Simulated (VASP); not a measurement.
Crystal: ZrSiO4 (Zircon).

```xyz
12
Lattice="-3.3035 3.3035 2.9910 3.3035 -3.3035 2.9910 3.3035 3.3035 -2.9910" Properties=species:S:1:pos:R:3 pbc="T T T"
O     3.3035   -1.2150    2.5705
O     3.3035    2.0885   -1.0750
Zr    0.0000    0.0000    0.0000
Zr    0.0000    3.3035    1.4955
Si    0.0000    0.0000    2.9910
Si    3.3035    0.0000    1.4955
O     2.0885    3.3035    1.0750
O     1.2150    0.0000    4.0660
O     2.0885    0.0000    0.4205
O     4.5185    0.0000    0.4205
O     3.3035    1.2150    2.5705
O     0.0000    1.2150    1.9160
```

Base run:

| Property | Result |
| --- | --- |
| Program | VASP 6.6.1 |
| Functional | RPBE |
| Potentials or basis | VASP PAW PBE potentials, release 64 (O, Zr_sv, Si) |
| Cutoff | 520 eV |
| k mesh | 6 × 6 × 6 |
| Occupations | gaussian, width 0.1 eV |
| Spin | no spin polarisation |

Its results: band gap on the k mesh 4.78 eV, indirect (least direct gap 5.00 eV); pressure 11.2 GPa; largest force 0.381 eV/Å.

**Question.** The run is repeated on the same cell with these changes: functional from RPBE to vdW-DF; occupations from gaussian, width 0.1 eV to gaussian, width 0.05 eV. What comes out?

**Answer.** Band gap on the k mesh 4.82 eV, indirect (least direct gap 5.02 eV); pressure 11.9 GPa; largest force 0.315 eV/Å.

Caveats: the PAW data sets were made with another functional, which shifts forces and pressure a little.

A k mesh can miss the band edges.

Wall times with 12 atoms in the input: RPBE single point, 1.9 min; vdW-DF single point, 3.2 min. They ran on one MPI rank of Intel Xeon 6975P-C (Granite Rapids). This isn't a like-for-like benchmark. The hosts were shared with other jobs, which can slow a run.
